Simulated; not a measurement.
An input and the part of its output that reports the observables at the nuclei.

The cell is a Materials Project structure (computed, not necessarily an observed phase), taken as it stands.

```yaml
crystal:
  lattice:
    - [5.8949633017, 0.0, 0.0]
    - [0.0, 4.8530742, 0.0]
    - [-2.3025646928, 0.0, 4.6901325479]
  atoms:
    - { symbol: Te, position: [0.0, 0.5, 0.5] }
    - { symbol: Te, position: [0.0, 0.0, 0.0] }
    - { symbol: H, position: [0.60840479, 0.25968267, 0.19800434] }
    - { symbol: H, position: [0.39159521, 0.75968267, 0.30199566] }
    - { symbol: H, position: [0.39159521, 0.74031733, 0.80199566] }
    - { symbol: H, position: [0.60840479, 0.24031733, 0.69800434] }
    - { symbol: O, position: [0.66340187, 0.36497031, 0.3760356] }
    - { symbol: O, position: [0.33659813, 0.86497031, 0.1239644] }
    - { symbol: O, position: [0.33659813, 0.63502969, 0.6239644] }
    - { symbol: O, position: [0.66340187, 0.13502969, 0.8760356] }
    - { symbol: O, position: [0.11069945, 0.18674066, 0.35847899] }
    - { symbol: O, position: [0.88930055, 0.68674066, 0.14152101] }
    - { symbol: O, position: [0.88930055, 0.81325934, 0.64152101] }
    - { symbol: O, position: [0.11069945, 0.31325934, 0.85847899] }
kpoints:
  mp_grid: { grid: [4, 4, 5] }
scf:
  occupations: { method: fermi_dirac, width: 0.02 }
hamiltonian:
  xc: pbe
  pseudopotentials: { kind: paw }
output:
  forces: true
  stress: true
  populations: true
  efg:
    quadrupole_moments_barn: { H: 0.00285783, O: -0.02558 }
    contact_densities: true
```

```sh
dft run input.yaml --threads 1 --pin off --max-ram 2560MiB --backend cpu --events-out ev --progress --plain --runs-dir out
```

Of the output, the block on the nuclei alone is shown; the set-up, the SCF iterations, energies, forces and stress are cut. One atom of each set with nearly equal values is shown.

```
--- PAW observables at the nuclei: V_zz in 10²¹ V/m², potentials from the cell's mean, atoms counted from 1 ---
  atom   1  Te V_zz =   -10.379920   η = 0.2661   by run symmetry: allowed
            electrostatic potential = -8642.488306 V   contact ρ = 1468611.007541 e/Å³
  atom   3  H  V_zz =    +3.609092   η = 0.1078   by run symmetry: allowed   C_q = +0.2494 MHz
            electrostatic potential = -40.033531 V   contact ρ = 2.851134 e/Å³
  atom   7  O  V_zz =   -13.830226   η = 0.7960   by run symmetry: allowed   C_q = +8.5543 MHz
            electrostatic potential = -622.049521 V   contact ρ = 2157.167847 e/Å³
  atom  11  O  V_zz =   +15.036189   η = 0.5426   by run symmetry: allowed   C_q = -9.3002 MHz
            electrostatic potential = -622.230993 V   contact ρ = 2158.210280 e/Å³
```

The run took 18 s of wall time (18 s of CPU time) and 0.5 GiB at its peak, on 1 thread of Arm Neoverse V2 (aarch64; 8 cores open to the job, memory cap 2.5 GiB, no GPU), a shared host with a load of 0.7 a core.

At this cell the PBE pressure is 9 GPa, so with PBE the cell would grow if it were relaxed. The entry's cell may itself be off. The largest force is 0.6 eV/Å, so the atoms aren't at the calculated equilibrium and relaxing them would move these values. Without spin–orbit coupling the gradients at and beside Te can be off by some per cent, at some sites by more.
